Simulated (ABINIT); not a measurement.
## Li2O: single point with SCAN

Li2O:

```
CELL_PARAMETERS angstrom
0.00000 2.32685 2.32685
2.32685 0.00000 2.32685
2.32685 2.32685 0.00000
ATOMIC_POSITIONS crystal
O 0.00000 0.00000 0.00000
Li 0.25000 0.25000 0.25000
Li 0.75000 0.75000 0.75000
```

The cell comes from a database or a generator and needn't be the stable form of this composition.

| Quantity | Value |
| --- | --- |
| Program | ABINIT 10.8.3 (patched build) |
| Task | single point |
| Functional | SCAN |
| Potentials or basis | JTH PAW PBE v2.0 |
| Cutoff | 762 eV |
| k mesh | 10 × 10 × 10 |
| Occupations | fermi-dirac, width 0.05 eV |
| Spin | no spin polarisation |
| Fine-grid cutoff | 1360.57 eV |

- Pressure: -4.7 GPa
- Band gap on the k mesh: 5.60 eV, indirect (least direct gap 5.75 eV)
- Valence electrons inside the program's atomic spheres: O 4.55; Li 2.12

Levels at points of the mesh, in eV from the valence-band top:
```csv
k point,band 3,band 4,band 5,band 6,band 7,band 8,band 9,band 10
"(0.00, 0.00, 0.00)",-16.46,0.00,0.00,0.00,5.75,12.84,12.84,12.84
"(0.50, 0.00, 0.00)",-16.25,-2.71,-0.43,-0.43,9.86,10.45,12.87,12.87
"(0.50, 0.50, 0.00)",-16.20,-1.60,-1.34,-1.34,5.60,14.41,14.41,15.53
```

Run time: 50 s on 1 thread of Arm Neoverse V2 (shared host), peak memory 0.13 GiB.

Caveat: the PAW data sets were made with another functional, which shifts forces and pressure a little. A k mesh can miss the band edges.
